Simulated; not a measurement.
## RbCdF₃ under pressure: fit and missing row

RbCdF₃, Pm-3m, a = 4.493 Å. The structure is a Materials Project entry; whether it is the stable form wasn't checked. The program: PBE, PAW, 420 eV, Γ-centred 6×6×6 mesh on 5 atoms, Gaussian smearing 0.02 eV; no spin polarisation. Cell and atoms are relaxed at each pressure, and no other structure is tried, so the rows at high pressure may lie past a change of phase.

```tsv
V (Å³/atom)	P (GPa)
11.047	90.00
12.504	50.00
14.124	24.99
15.585	11.94
17.035	4.00
?	0.96
18.139	0.04
18.476	-0.92
```

Question: Take V0 = 18.139 Å³/atom, count pressures from its P0 = 0.04 GPa, fit the third-order Birch–Murnaghan form to the other rows, and predict the missing volume.

Answer: With the Eulerian strain f = ½[(V0/V)^(2/3) − 1] and y = (P − P0)/[3f(1 + 2f)^(5/2)], the form is the line y = B0 + 1.5 B0 (B0′ − 4) f. Rows (f, y): 0.19590, 67.0; 0.14074, 63.7; 0.09075, 60.4; 0.05323, 57.9; 0.02138, 55.6; -0.00610, 54.1. Means f = 0.08265, y = 59.783; Σ(Δf)² = 0.02876, ΣΔfΔy = 1.866; the slope is their ratio. y = 54.42 + 64.88 f GPa, so B0 = 54.4 GPa and B0′ = 4 + 2 × (64.88)/(3 × 54.42) = 4.79. P = 0.96 GPa is met at f = 0.00545 (y = 54.77), so V = V0 (1 + 2f)^(−3/2) = 17.846 Å³/atom. The run gave 17.843 Å³/atom, so the fit is 0.003 Å³/atom too high, within the rms miss on the fitted rows (0.003 Å³/atom).

Symmetry holds off the tilts and polar distortions that many cubic perovskites undergo.

Run times: 16 of the runs behind this (inputs of 5 atoms) needed 8.1 to 23 s of wall time each (median 13 s), on one thread of AMD EPYC 7R43 (Zen 3) or Arm Neoverse V1. Of these: PBE cell relaxation, 19 s. Launch command: `dft run input.yaml --threads 1 --pin off --max-ram 2560MiB --backend cpu --events-out ev --progress --plain --runs-dir out`. The hosts were shared with other jobs. The program was a development build.
